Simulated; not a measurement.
Rb3Sb (Fm-3m), zone-centre modes

Computed with an electronic-structure code, DFT PBEsol, scalar-relativistic, plane waves, PAW. The runs took a 420 eV cutoff, a Γ-centred 6×6×4 mesh and Gaussian smearing (0.05 eV). No spin polarisation.

The starting cell (relaxed at this level; it needn't be the usual structure):

```
Rb Sb
1.0
     0.00000   -4.37071   -4.37071
     0.00000    4.37071   -4.37071
     8.74141    0.00000    0.00000
Rb Sb
6 2
Direct
  0.50000 0.50000 0.50000
  0.00000 0.00000 0.00000
  0.00000 0.50000 0.25000
  0.50000 0.00000 0.75000
  0.00000 0.50000 0.75000
  0.50000 0.00000 0.25000
  0.50000 0.50000 0.00000
  0.00000 0.00000 0.50000
```

Harmonic modes by finite displacements of 0.02 Å, without the LO–TO term. The cell doubles the primitive one, so its zone centre also holds the primitive cell's point q = (0, 1/2, 1/2).

At this geometry, is the structure stable against these modes?

No: 2 modes are unstable, the strongest at 19i cm⁻¹.

List the wavenumbers in cm⁻¹.

19i, 19i, 0, 0, 0, 40, 45, 45, 45, 56, 60, 60, 60, 60, 76, 76, 76, 78, 82, 82, 82, 85, 90, 90.

Cost: 1 run of about 4.8 core-minutes, on Arm Neoverse V1 (shared hosts).